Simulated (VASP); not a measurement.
Set up this calculation in VASP 6.6.1, as the native input.

```yaml
Task: band structure
Functional: PBE
Potentials_or_basis: VASP PAW PBE potentials, release 54 (Te, In_d)
Cutoff: 520 eV
k_mesh: 8 × 8 × 8
Occupations: fermi-dirac, width 0.05 eV
Spin: no spin polarisation
Further_INCAR_settings: ALGO = Normal; EDIFF = 1e-06
```

The structure of InTe lies in POSCAR:

```
InTe
1.0
    0.0000000000      3.0800000000      3.0800000000
    3.0800000000      0.0000000000      3.0800000000
    3.0800000000      3.0800000000      0.0000000000
Te In
1 1
Direct
    0.5000000000      0.5000000000      0.5000000000
    0.0000000000      0.0000000000      0.0000000000
```

The input as run:

INCAR

```
SYSTEM = InTe
  ALGO = Normal
  EDIFF = 1E-6
  ENCUT = 520
  GGA = PE
  ISIF = 2
  ISMEAR = -1
  LASPH = .TRUE.
  LCHARG = .FALSE.
  LREAL = .FALSE.
  LWAVE = .FALSE.
  NELM = 100
  PREC = Accurate
  SIGMA = 0.05
```

KPOINTS

```
k-points
0
G
  8 8 8
  0 0 0
```

KPOINTS_OPT

```
path GXWKGLUWLK,UX
10
line-mode
reciprocal
 0.0000000000  0.0000000000  0.0000000000  G
 0.5000000000  0.0000000000  0.5000000000  X

 0.5000000000  0.0000000000  0.5000000000  X
 0.5000000000  0.2500000000  0.7500000000  W

 0.5000000000  0.2500000000  0.7500000000  W
 0.3750000000  0.3750000000  0.7500000000  K

 0.3750000000  0.3750000000  0.7500000000  K
 0.0000000000  0.0000000000  0.0000000000  G

 0.0000000000  0.0000000000  0.0000000000  G
 0.5000000000  0.5000000000  0.5000000000  L

 0.5000000000  0.5000000000  0.5000000000  L
 0.6250000000  0.2500000000  0.6250000000  U

 0.6250000000  0.2500000000  0.6250000000  U
 0.5000000000  0.2500000000  0.7500000000  W

 0.5000000000  0.2500000000  0.7500000000  W
 0.5000000000  0.5000000000  0.5000000000  L

 0.5000000000  0.5000000000  0.5000000000  L
 0.3750000000  0.3750000000  0.7500000000  K

 0.6250000000  0.2500000000  0.6250000000  U
 0.5000000000  0.0000000000  0.5000000000  X
```

Potentials or basis: VASP PAW PBE potentials, release 54 (Te, In_d).

The run is started by

```bash
$ cat potpaw_PBE.54/Te/POTCAR potpaw_PBE.54/In_d/POTCAR > POTCAR
$ mpirun -np 1 vasp_std > vasp.out
```

Results of the run:

```json
{"Pressure": "3.0 GPa", "Band gap along the path": "none (metal or under the smearing width)"}
```

Caveat: spin-orbit coupling is left out, which moves the levels of the heavy elements.

Wall time 21 s on 1 thread of Intel(R) Xeon(R) 6975P-C (Granite Rapids), on a shared host, peak memory 0.19 GiB.
